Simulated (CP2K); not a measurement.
ScAl:

```
Sc Al
1.0
     3.37035    0.00000    0.00000
     0.00000    3.37035    0.00000
     0.00000    0.00000    3.37035
Sc Al
1 1
Direct
  0.50000 0.50000 0.50000
  0.00000 0.00000 0.00000
```

The cell comes from a database or a generator and needn't be the stable form of this composition.

Base run:

```yaml
Program: CP2K 2026.2
Functional: PBE
Potentials_or_basis: all electrons (GAPW); pob-TZVP-rev2 basis
Density_cutoff: 6803 eV
k_mesh: 8 × 8 × 8
Occupations: fermi-dirac, width 0.05 eV
Spin: no spin polarisation
```

Its results: band gap on the k mesh none (metal or under the smearing width); pressure -6.8 GPa.

Problem. The run is repeated on the same cell with these changes: potentials or basis from all electrons (GAPW); pob-TZVP-rev2 basis to all electrons (GAPW); pob-DZVP-rev2 basis; basis sets from Sc pob-TZVP-rev2, Al pob-TZVP-rev2 to Sc pob-DZVP-rev2, Al pob-DZVP-rev2. What comes out?

Solution. Band gap on the k mesh none (metal or under the smearing width); pressure -0.3 GPa.

Caveats: all-electron without relativistic terms, which shifts volumes and levels from the 3d row on; the basis of atomic orbitals isn't converged, which shifts pressures, moduli and gaps.

Of two timed runs behind this (PBE single point; inputs of 2 atoms), the shorter took 17 s of wall time and the longer 31 s, on one thread of Arm Neoverse V2. Launch command: `OMP_NUM_THREADS=1 cp2k.psmp -i scal_scf.inp -o scal_scf.out`. The hosts were shared with other jobs, which can slow a run.
